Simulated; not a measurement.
A plane-wave DFT run (scalar-relativistic PAW potentials unless the input names others): input and command.

```yaml
crystal:
  lattice:
    - [3.7038205029, 0.0, 0.0]
    - [-1.8519102515, 3.2076026467, 0.0]
    - [0.0, 0.0, 9.6524542491]
  atoms:
    - { symbol: P, position: [0.3333333333, 0.6666666667, 0.25] }
    - { symbol: P, position: [0.6666666667, 0.3333333333, 0.75] }
basis:
  ecutwfc: 420
kpoints:
  mp_grid: { grid: [15, 15, 6], kspacing: 0.3 }
hamiltonian:
  xc: pbesol
scf:
  occupations: { method: gaussian, width: 0.1 }
  max_iter: 100
output:
  forces: true
  eigenvalues: true
  stress: true
```

```bash
dft run input.yaml --threads 1 --pin off --max-ram 1331MiB --backend cpu --events-out ev --progress --plain --runs-dir out
```

Problem. What will the program do with this input?

Solution. The program refuses it, because of a mesh typed together with a spacing (kpoints.mp_grid.kspacing: not typed → 0.3). Without that key it is accepted.

Abridged log:
```
Error: invalid value for `kpoints.mp_grid.kspacing`: mutually exclusive with `grid` — set one or the other
```